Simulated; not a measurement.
Crystal: YN.

```
Y N
1.0
     0.00000    2.64799    2.64799
     2.64799    0.00000    2.64799
     2.64799    2.64799    0.00000
Y N
1 1
Cartesian
  0.0000 0.0000 0.0000
  1.3240 1.3240 1.3240
```

The cell comes from a database or a generator and needn't be the stable form of this composition.

Base run:

- Program: an electronic-structure code
- Functional: LDA
- Potentials or basis: built-in PAW
- Cutoff: 420 eV (not typed: the program's choice for these potentials)
- k mesh: 9 × 9 × 9
- Occupations: fermi-dirac, width 0.05 eV
- Spin: no spin polarisation

Its results: band gap on the k mesh 2.01 eV, indirect (least direct gap 2.22 eV); pressure -7.1 GPa.

**Question.** The run is repeated on the same cell with these changes: functional from LDA to PBE. What comes out?

**Answer.** Band gap on the k mesh 2.10 eV, indirect (least direct gap 2.32 eV); pressure -1.1 GPa.

PBE binds less tightly than LDA, so the same cell stands under more pressure.

Caveats: the k mesh misses the band edges, so the gap on the mesh is wider than the one along the path; the PAW data sets come from PBE, with cores solved anew for the run's functional, which leaves a small shift of forces and pressure (some runs).

Wall-clock times with 2 atoms in the input: PBE band structure, 2.6 s; LDA band structure, 3.5 s. They ran on 2 threads of Arm Neoverse V1. Launch command: `dft run input.yaml --threads 2 --pin off --max-ram 5632MiB --backend cpu --events-out ev --progress --plain --runs-dir out`. This isn't a like-for-like benchmark. The hosts were shared with other jobs. The program was a development build.
